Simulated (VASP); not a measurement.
## YSb under changes of volume

One of the cells (30.240 Å³/atom); the others are scaled copies at fixed shape and fractional positions:

```
Sb Y
1.0
     0.00000    3.11550    3.11550
     3.11550    0.00000    3.11550
     3.11550    3.11550    0.00000
Sb Y
1 1
Direct
  0.00000 0.00000 0.00000
  0.50000 0.50000 0.50000
```

| Quantity | Value |
| --- | --- |
| Program | VASP 6.6.1 |
| Functional | PBE |
| Potentials or basis | VASP PAW PBE potentials, release 64 (Sb, Y_sv) |
| Cutoff | 520 eV |
| k mesh | 8 × 8 × 8 |
| Occupations | fermi-dirac, width 0.05 eV |
| Spin | no spin polarisation |

```csv
volume (Å³/atom),energy over the lowest point (meV/atom),pressure (GPa)
27.868,?,?
28.461,12.92,3.2
29.054,3.69,1.8
30.240,0.00,-0.7
30.833,4.62,-1.8
31.426,13.01,-2.7
```

Task: What does the run at 27.868 Å³/atom give?

Result: Energy over the lowest point 27.75 meV/atom; pressure 4.8 GPa.

Worked out: A Birch-Murnaghan fit of order 3 (a polynomial in V^(-2/3)) to the other rows has its minimum at 29.88 Å³/atom with B0 = V·E''(V) = 60 GPa and B' = 4.0. It gives 27.77 meV/atom at 27.868 Å³/atom, against the run's 27.75, and -dE/dV = 4.8 GPa, against 4.8.

Energies are extrapolated to zero smearing.

Run times: 6 timed runs behind this (PBE equation of state; inputs of 2 atoms) needed 25 to 39 s of wall time each (median 31 s), on one MPI rank of Intel Xeon Platinum 8488C (Sapphire Rapids). Launch command: `mpirun -np 1 vasp_std > vasp.out`. The hosts were shared with other jobs.
